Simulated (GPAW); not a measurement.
The system is Se.

```
Se
1.0
     4.36620    0.00000    0.00000
    -2.18310    3.78124    0.00000
     0.00000    0.00000    4.95360
Se
3
Cartesian
  1.6910 2.9289 0.0000
  -0.4921 0.8523 3.3024
  0.9841 0.0000 1.6512
```

| Property | Result |
| --- | --- |
| Program | GPAW 26.7.0 |
| Task | relaxation of cell and atoms |
| Functional | BLYP |
| Dispersion | D4 |
| Potentials or basis | PAW data sets generated in the run's folder for this functional |
| Cutoff | 600 eV |
| Basis | pw |
| k mesh | 7 × 7 × 6 |
| Occupations | fermi-dirac, width 0.05 eV |
| Spin | no spin polarisation |

At the start: pressure 1.9 GPa; volume 27.26 Å³/atom.

Where does the relaxation end?

Over 13 steps the energy falls by 38.1 meV/atom and the volume is 25.14 Å³/atom (-7.8 %); space group P3_121 (No. 152, to 0.05 Å).

The path:
| step | energy change (eV) | largest force (eV/Å) | pressure (GPa) | volume (Å³) |
| --- | --- | --- | --- | --- |
| 1 | 0.0000 | 0.7398 | 1.87 | 81.78 |
| 2 | -0.0256 | 0.5153 | 0.95 | 82.15 |
| 3 | -0.0523 | 0.0923 | -0.84 | 82.78 |
| 4 | -0.0555 | 0.0208 | -1.13 | 82.70 |
| 5 | -0.0645 | 0.1069 | -1.59 | 82.02 |
| 6 | -0.0796 | 0.2211 | -1.85 | 80.23 |
| 7 | -0.0980 | 0.2680 | -1.41 | 76.86 |
| 8 | -0.1053 | 0.2125 | -0.67 | 75.21 |
| 9 | -0.1104 | 0.0995 | 0.05 | 74.70 |
| 10 | -0.1116 | 0.0222 | 0.33 | 74.93 |
| 11 | -0.1119 | 0.0161 | 0.32 | 75.01 |
| 12 | -0.1142 | 0.0135 | 0.06 | 75.51 |
| 13 | -0.1144 | 0.0055 | 0.00 | 75.42 |

Final structure:
```
Se
1.0
     4.10574   -0.00001    0.00003
    -2.05288    3.55567   -0.00003
     0.00003   -0.00002    5.16652
Se
3
Direct
  0.75247 0.75247 0.00000
  0.00000 0.24753 0.66667
  0.24753 0.00000 0.33333
```

Caveat: the real-space grid changes only in steps as the cell moves.

Timing: the BLYP+D4 cell relaxation behind this (3 atoms in its input) needed 10 min of wall time on one thread of Arm Neoverse V2. The host was shared, so the time is rough.
